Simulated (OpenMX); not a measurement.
# Rh (Fm-3m) in OpenMX: equation of state

How stiff is Rh in PBE, and what volume does it want? The cell is scaled to several volumes.

All numbers are computed with OpenMX 3.8.5; they aren't measurements. Logs are shortened: lines on timing, memory, paths and dates and some standing lists are left out, and cuts for length are marked.

**The experiment to reproduce.**

From “Thermal equation of state of rhodium characterized by XRD in a resistively heated diamond anvil cell”, 2024, pmc:11535440, for a bulk crystal of Rh: bulk modulus 264 ± 1 GPa.

How close the calculation comes is told below.

## 1. The crystal as given

The structure is cubic, space group Fm-3m (No. 225). Conventional cell: a = 3.796 Å, b = 3.796 Å, c = 3.796 Å, α = 90.00°, β = 90.00°, γ = 90.00°. Around Rh (site symmetry m-3m) lie 12 Rh at 2.68 Å.

## 2. Single point, PBE, 13.40 Å³/atom (volume scaled by 0.98)

Input file Rh.dat:

```
System.CurrrentDirectory             ./
System.Name                          Rh
DATA.PATH                            ./DFT_DATA13
level.of.stdout                      1
level.of.fileout                     0
Species.Number                       1
<Definition.of.Atomic.Species
  Rh  Rh7.0-s3p2d2           Rh_PBE13
Definition.of.Atomic.Species>

Atoms.Number                         1
Atoms.SpeciesAndCoordinates.Unit     FRAC
<Atoms.SpeciesAndCoordinates
    1  Rh    0.0000000000    0.0000000000    0.0000000000   7.500  7.500
Atoms.SpeciesAndCoordinates>

Atoms.UnitVectors.Unit               Ang
<Atoms.UnitVectors
     0.0000000000    1.8851123679    1.8851123679
     1.8851123679    0.0000000000    1.8851123679
     1.8851123679    1.8851123679    0.0000000000
Atoms.UnitVectors>

scf.XcType                           GGA-PBE
scf.SpinPolarization                 off
scf.ElectronicTemperature            580.226
scf.maxIter                          100
scf.EigenvalueSolver                 band
scf.Kgrid                            13 13 13
scf.Mixing.Type                      rmm-diisk
scf.Init.Mixing.Weight               0.05
scf.Min.Mixing.Weight                0.001
scf.Max.Mixing.Weight                0.3
scf.Mixing.History                   25
scf.Mixing.StartPulay                8
scf.criterion                        1.0e-8
MD.Type                              nomd
scf.Ngrid                            27 27 27
scf.energycutoff                     400.0
```

Potentials or basis: OpenMX 2013 PBE set, Rh7.0-s3p2d2, fixed grid of 27 × 27 × 27 points.

The run is started by

```console
$ openmx Rh.dat -nt 1 > Rh.std
```

Rh.out:

```text
Required cutoff energy (Ryd) for 3D-grids = 425.2226
      Used cutoff energy (Ryd) for 3D-grids = 425.2226, 425.2226, 425.2226
  Num. of grids of a-, b-, and c-axes = 27, 27, 27

  Num.Grid1.    27
  Num.Grid2.    27
  Num.Grid3.    27

  Cell_Volume =     90.414530464036 (Bohr^3)
  GridVol     =      0.004593534038 (Bohr^3)
  Cell vectors (bohr) of the grid cell (gtv)
    gtv_a =  0.000000000000,  0.131938734556,  0.131938734556
    gtv_b =  0.131938734556,  0.000000000000,  0.131938734556
    gtv_c =  0.131938734556,  0.131938734556,  0.000000000000
    |gtv_a| =  0.186589547811
    |gtv_b| =  0.186589547811
    |gtv_c| =  0.186589547811

***********************************************************

***********************************************************
                  SCF history at MD= 1
***********************************************************

   SCF=   1  NormRD=  1.000000000000  Uele= -13.752580815139
   SCF=   2  NormRD=  0.850818203668  Uele= -13.806162796526
   SCF=   3  NormRD=  0.598014789675  Uele= -13.974077802555
   SCF=   4  NormRD=  0.314721275770  Uele= -14.161054459117
   SCF=   5  NormRD=  0.186561059095  Uele= -14.243176222568
   SCF=   6  NormRD=  0.119275618586  Uele= -14.280599280509
   SCF=   7  NormRD=  0.079594158755  Uele= -14.297942244103
   SCF=   8  NormRD=  0.054185615218  Uele= -14.306202831751
   SCF=   9  NormRD=  0.002914768887  Uele= -14.313821605346
   SCF=  10  NormRD=  0.000294197319  Uele= -14.315498472833
   SCF=  11  NormRD=  0.000003924108  Uele= -14.315464477760
   SCF=  12  NormRD=  0.000002217149  Uele= -14.315465527749
   SCF=  13  NormRD=  0.000000194859  Uele= -14.315465337608
   SCF=  14  NormRD=  0.000000018300  Uele= -14.315465222167
   SCF=  15  NormRD=  0.000000000484  Uele= -14.315465210514
   SCF=  16  NormRD=  0.000000000050  Uele= -14.315465210230

***********************************************************
        Total energy (Hartree) at MD = 1
***********************************************************

  Uele.        -14.315465210230

  Ukin.         35.803966213087
  UH0.       -1593.792810525349
  UH1.           0.009075228289
  Una.         -31.742436544329
  Unl.          -4.709407414799
  Uxc0.         -6.728693972108
  Uxc1.         -6.728693972108
  Ucore.      1523.853990131260
  Uhub.          0.000000000000
  Ucs.           0.000000000000
  Uzs.           0.000000000000
  Uzo.           0.000000000000
  Uef.           0.000000000000
  UvdW           0.000000000000
  Utot.        -84.035010856056

  Note:
[... 19 lines left out ...]
  (see also PRB 72, 045121(2005) for the energy contributions)

  Chemical potential (Hartree)      -0.196435418108

***********************************************************
           Eigenvalues (Hartree) of SCF KS-eq.
***********************************************************

   Chemical Potential (Hatree) =  -0.19643541810801
   Number of States            =  15.00000000000005
   Eigenvalues
              Up-spin           Down-spin

   kloop=0
   k1=  -0.46154 k2=  -0.46154 k3=  -0.46154

    1   -1.92524050159370  -1.92524050159370
    2   -1.90097492977613  -1.90097492977613
    3   -1.90097485285813  -1.90097485285813
    4   -0.43147764348104  -0.43147764348104
    5   -0.31773521927699  -0.31773521927699
    6   -0.31773516740699  -0.31773516740699
    7   -0.17847373781720  -0.17847373781720
    8   -0.17797590513625  -0.17797590513625
    9   -0.17797565083252  -0.17797565083252
   10    0.14207374316592   0.14207374316592
   11    0.18294608770918   0.18294608770918
   12    0.89677350595325   0.89677350595325
   13    0.89677552447004   0.89677552447004
   14    1.21974084372592   1.21974084372592
   15    1.23439096344821   1.23439096344821
   [... 4 higher levels ...]

   kloop=1
   k1=  -0.46154 k2=  -0.46154 k3=  -0.38461

    1   -1.92439959373632  -1.92439959373632
    2   -1.90198029308216  -1.90198029308216
    3   -1.90166980088345  -1.90166980088345
    4   -0.42392322134653  -0.42392322134653
    5   -0.32266729767897  -0.32266729767897
    6   -0.30979735797061  -0.30979735797061
    7   -0.24049356385165  -0.24049356385165
    8   -0.17589583035312  -0.17589583035312
    9   -0.13369128220188  -0.13369128220188
   10    0.16327772227014   0.16327772227014
   11    0.28821407673130   0.28821407673130
   12    0.81930836028166   0.81930836028166
   13    0.85609355663280   0.85609355663280
   14    1.30063558974079   1.30063558974079
   15    1.37876234772486   1.37876234772486
   [... 4 higher levels ...]

   [... 1096 further k-points ...]

   kloop=1098
   k1=   0.00000 k2=  -0.00000 k3=   0.00000

    1   -1.89833319427831  -1.89833319427831
    2   -1.89823246798593  -1.89823246798593
    3   -1.89823240322520  -1.89823240322520
    4   -0.49666188900793  -0.49666188900793
    5   -0.31488640097664  -0.31488640097664
    6   -0.31440707021028  -0.31440707021028
    7   -0.31440699209272  -0.31440699209272
    8   -0.23404243838590  -0.23404243838590
    9   -0.23404237766311  -0.23404237766311
   10    0.54696208695432   0.54696208695432
   11    1.16310991157928   1.16310991157928
   12    1.16310993655360   1.16310993655360
   13    1.16330646190986   1.16330646190986
   14    1.44575622637086   1.44575622637086
   15    1.44611665491456   1.44611665491456
   [... 4 higher levels ...]

***********************************************************
                   Mulliken populations
***********************************************************

  Total spin moment (muB)   0.000000000

                    Up spin      Down spin     Sum           Diff
      1   Rh      7.500000000  7.500000000  15.000000000   0.000000000

 Sum of MulP: up   =     7.50000 down          =     7.50000
              total=    15.00000 ideal(neutral)=    15.00000

  Decomposed Mulliken populations

    1   Rh          Up spin      Down spin     Sum           Diff
            multiple
  s           0    0.272897784  0.272897784   0.545795569   0.000000000
   sum over m      0.272897784  0.272897784   0.545795569   0.000000000
  s           1   -0.008077492 -0.008077492  -0.016154983   0.000000000
   sum over m     -0.008077492 -0.008077492  -0.016154983   0.000000000
  s           2    0.001513995  0.001513995   0.003027991   0.000000000
   sum over m      0.001513995  0.001513995   0.003027991   0.000000000
   sum over m+mul  0.266334288  0.266334288   0.532668576   0.000000000
  px          0    0.998056917  0.998056917   1.996113833   0.000000000
  py          0    0.998056917  0.998056917   1.996113834   0.000000000
  pz          0    0.998056920  0.998056920   1.996113839   0.000000000
   sum over m      2.994170753  2.994170753   5.988341506   0.000000000
  px          1    0.111122099  0.111122099   0.222244199   0.000000000
  py          1    0.111121791  0.111121791   0.222243583   0.000000000
  pz          1    0.111121796  0.111121796   0.222243592   0.000000000
   sum over m      0.333365687  0.333365687   0.666731374   0.000000000
   sum over m+mul  3.327536440  3.327536440   6.655072880   0.000000000
  d3z^2-r^2   0    0.831468417  0.831468417   1.662936833   0.000000000
  dx^2-y^2    0    0.831468446  0.831468446   1.662936891   0.000000000
  dxy         0    0.751361718  0.751361718   1.502723436   0.000000000
  dxz         0    0.751361953  0.751361953   1.502723907   0.000000000
  dyz         0    0.751362742  0.751362742   1.502725484   0.000000000
   sum over m      3.917023275  3.917023275   7.834046551   0.000000000
  d3z^2-r^2   1    0.003214017  0.003214017   0.006428034   0.000000000
  dx^2-y^2    1    0.003213968  0.003213968   0.006427935   0.000000000
  dxy         1   -0.005773999 -0.005773999  -0.011547999   0.000000000
  dxz         1   -0.005774000 -0.005774000  -0.011548000   0.000000000
  dyz         1   -0.005773988 -0.005773988  -0.011547977   0.000000000
   sum over m     -0.010894003 -0.010894003  -0.021788007   0.000000000
   sum over m+mul  3.906129272  3.906129272   7.812258544   0.000000000

***********************************************************
       xyz-coordinates (Ang) and forces (Hartree/Bohr)
***********************************************************

<coordinates.forces
  1
    1    Rh     0.00000   0.00000   0.00000   0.000000000001  0.000000000000  0.000000000000
coordinates.forces>

***********************************************************
       Fractional coordinates of the final structure
***********************************************************

     1     Rh     0.00000000000000   0.00000000000000   0.00000000000000
```

Wall time 72 s (1 thread of Arm Neoverse V1, shared host); peak memory 0.49 GiB.

What came out:

* Free energy: -2286.7215 eV
* Band gap on the k mesh: none (metal or under the smearing width)

Caveat: the basis of atomic orbitals isn't converged, which shifts pressures, moduli and gaps.

## 3. Single point, PBE, 13.94 Å³/atom (volume scaled by 1.02)

Edit Rh.dat of step 2 so:

```diff
@@ -18,5 +18,5 @@
 <Atoms.UnitVectors
-     0.0000000000    1.8851123679    1.8851123679
-     1.8851123679    0.0000000000    1.8851123679
-     1.8851123679    1.8851123679    0.0000000000
+     0.0000000000    1.9104189093    1.9104189093
+     1.9104189093    0.0000000000    1.9104189093
+     1.9104189093    1.9104189093    0.0000000000
 Atoms.UnitVectors>
```

Potentials or basis: OpenMX 2013 PBE set, Rh7.0-s3p2d2, fixed grid of 27 × 27 × 27 points.

The run is started by

```console
$ openmx Rh.dat -nt 1 > Rh.std
```

It took 70 s on 1 thread of Arm Neoverse V1, shared host; peak memory 0.48 GiB.

Results (log left out):

| Property | Result |
| --- | --- |
| Free energy | -2286.7731 eV |
| Band gap on the k mesh | none (metal or under the smearing width) |

Caveat: the basis of atomic orbitals isn't converged, which shifts pressures, moduli and gaps.

## 4. Single point, PBE, 13.12 Å³/atom (volume scaled by 0.96)

Edit Rh.dat of step 3 so:

```diff
@@ -18,5 +18,5 @@
 <Atoms.UnitVectors
-     0.0000000000    1.9104189093    1.9104189093
-     1.9104189093    0.0000000000    1.9104189093
-     1.9104189093    1.9104189093    0.0000000000
+     0.0000000000    1.8722002341    1.8722002341
+     1.8722002341    0.0000000000    1.8722002341
+     1.8722002341    1.8722002341    0.0000000000
 Atoms.UnitVectors>
```

The run is started by

```console
$ openmx Rh.dat -nt 1 > Rh.std
```

Run time: 73 s. Hardware: 1 thread of Arm Neoverse V1, shared host; peak memory 0.5 GiB.

It converged, with:

| Quantity | Value |
| --- | --- |
| Free energy | -2286.6767 eV |
| Band gap on the k mesh | none (metal or under the smearing width) |

Caveat: the basis of atomic orbitals isn't converged, which shifts pressures, moduli and gaps.

## 5. Single point, PBE, 14.22 Å³/atom (volume scaled by 1.04)

Edit Rh.dat of step 4 so:

```diff
@@ -18,5 +18,5 @@
 <Atoms.UnitVectors
-     0.0000000000    1.8722002341    1.8722002341
-     1.8722002341    0.0000000000    1.8722002341
-     1.8722002341    1.8722002341    0.0000000000
+     0.0000000000    1.9228245745    1.9228245745
+     1.9228245745    0.0000000000    1.9228245745
+     1.9228245745    1.9228245745    0.0000000000
 Atoms.UnitVectors>
```

The run is started by

```console
$ openmx Rh.dat -nt 1 > Rh.std
```

It took 69 s on 1 thread of Arm Neoverse V1, shared host; peak memory 0.47 GiB.

Results (log left out):

| Property | Result |
| --- | --- |
| Free energy | -2286.7830 eV |
| Band gap on the k mesh | none (metal or under the smearing width) |

Caveat: the basis of atomic orbitals isn't converged, which shifts pressures, moduli and gaps.

## 6. Single point, PBE, 12.85 Å³/atom (volume scaled by 0.94)

Edit Rh.dat of step 5 so:

```diff
@@ -18,5 +18,5 @@
 <Atoms.UnitVectors
-     0.0000000000    1.9228245745    1.9228245745
-     1.9228245745    0.0000000000    1.9228245745
-     1.9228245745    1.9228245745    0.0000000000
+     0.0000000000    1.8591074964    1.8591074964
+     1.8591074964    0.0000000000    1.8591074964
+     1.8591074964    1.8591074964    0.0000000000
 Atoms.UnitVectors>
```

Potentials or basis: OpenMX 2013 PBE set, Rh7.0-s3p2d2, fixed grid of 27 × 27 × 27 points.

The run is started by

```console
$ openmx Rh.dat -nt 1 > Rh.std
```

It took 74 s on 1 thread of Arm Neoverse V1, shared host; peak memory 0.5 GiB.

Results (log left out):

```yaml
Free_energy: -2286.6171 eV
Band_gap_on_the_k_mesh: none (metal or under the smearing width)
```

Caveat: the basis of atomic orbitals isn't converged, which shifts pressures, moduli and gaps.

## 7. Single point, PBE, 14.49 Å³/atom (volume scaled by 1.06)

Edit Rh.dat of step 6 so:

```diff
@@ -18,5 +18,5 @@
 <Atoms.UnitVectors
-     0.0000000000    1.8591074964    1.8591074964
-     1.8591074964    0.0000000000    1.8591074964
-     1.8591074964    1.8591074964    0.0000000000
+     0.0000000000    1.9350721950    1.9350721950
+     1.9350721950    0.0000000000    1.9350721950
+     1.9350721950    1.9350721950    0.0000000000
 Atoms.UnitVectors>
```

The run is started by

```console
$ openmx Rh.dat -nt 1 > Rh.std
```

It took 69 s on 1 thread of Arm Neoverse V1, shared host; peak memory 0.47 GiB.

It converged, with:

- Free energy: -2286.7836 eV
- Band gap on the k mesh: none (metal or under the smearing width)

Caveat: the basis of atomic orbitals isn't converged, which shifts pressures, moduli and gaps.

## 8. Equation of state, PBE

Potentials or basis: OpenMX 2013 PBE set, Rh7.0-s3p2d2, fixed grid of 27 × 27 × 27 points.

No new run: the results of the series are fitted here.

Results:

```yaml
Equilibrium_volume: 14.38 Å³/atom
Bulk_modulus: 261 GPa
Pressure_derivative_of_the_bulk_modulus: 5.4
```

Energy against volume, from the lowest point:
```tsv
volume (Å³/atom)	energy (meV/atom)
12.851	166.48
13.125	106.94
13.398	62.16
13.671	30.59
13.945	10.53
14.218	0.60
14.492	0.00
```

Caveat: volumes in these bases differ from converged ones by about 1 %, for some elements by several; the basis of atomic orbitals isn't converged, which shifts pressures, moduli and gaps. PBE usually gives volumes a little too large and moduli too small.

## 9. Comparison with measurements

Step 8. Measured bulk modulus of Rh: 264 GPa (quoted in “Thermal equation of state of rhodium characterized by XRD in a resistively heated diamond anvil cell”, 2024, pmc:11535440). This calculation gives 261 GPa (-1.3 %). The fit is for a static lattice scaled at fixed shape and fixed fractional positions.
